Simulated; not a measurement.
CH₂F₂ on several surfaces: where does it stick?

Plane-wave DFT, PBE+D3(BJ), scalar-relativistic PAW potentials, cutoff 420 eV, no spin-orbit coupling; no spin polarisation. One CH₂F₂ on the relaxed slab of each surface, relaxed from 2 to 3 starts; the lowest end is kept. E_ads counts from the clean slab and the free molecule, negative is bound, no zero-point or thermal terms.

| surface | area per molecule (Å²) | slab thickness (Å) |
| --- | --- | --- |
| WC (P-6m2)(100), top plane W | 33 | 5.9 |
| SnO₂ (P4_2/mnm)(110), top plane O | 44 | 6.0 |
| ZrN (Fm-3m)(100), top plane ZrN | 42 | 4.6 |

Problem. Order the surfaces by binding, and say what becomes of the molecule.

Solution.
```tsv
surface	E_ads (eV)	ends as	lowest atom over the slab (Å)
SnO₂ (P4_2/mnm)(110), top plane O	-0.64	one piece	1.10
ZrN (Fm-3m)(100), top plane ZrN	-0.42	one piece	2.42
WC (P-6m2)(100), top plane W	-0.25	one piece	2.89
```

Problem. What does that mean for selective growth or etching at 600 K?

Solution. Where it stays in one piece the residence time is τ = 10⁻¹³ s × exp(−E_ads/k_BT): SnO₂ (P4_2/mnm)(110), top plane O 10^-8 s, ZrN (Fm-3m)(100), top plane ZrN 10^-9 s, WC (P-6m2)(100), top plane W 10^-11 s. The spread of 0.39 eV between the strongest and the weakest surface is 8 k_BT, which favours SnO₂ (P4_2/mnm)(110), top plane O. Selectivity in a process also hangs on barriers, coverage, defects and the groups that really cover the surface; few starts were tried, so lower ends can exist.

Spin-orbit coupling, left out, matters for the members with heavy elements. Spin was left out for WC (P-6m2)(100), top plane W, where a magnetic state may lie lower. Slabs are thin, meshes coarse (errors of a tenth or two of an eV), and their faces ideal or simply closed, not reconstructed as in a reactor.

Cost: about 520 core-minutes for the runs cited, on Arm Neoverse N1, Intel Xeon 6975P-C (Granite Rapids), Arm Neoverse V1 (shared hosts).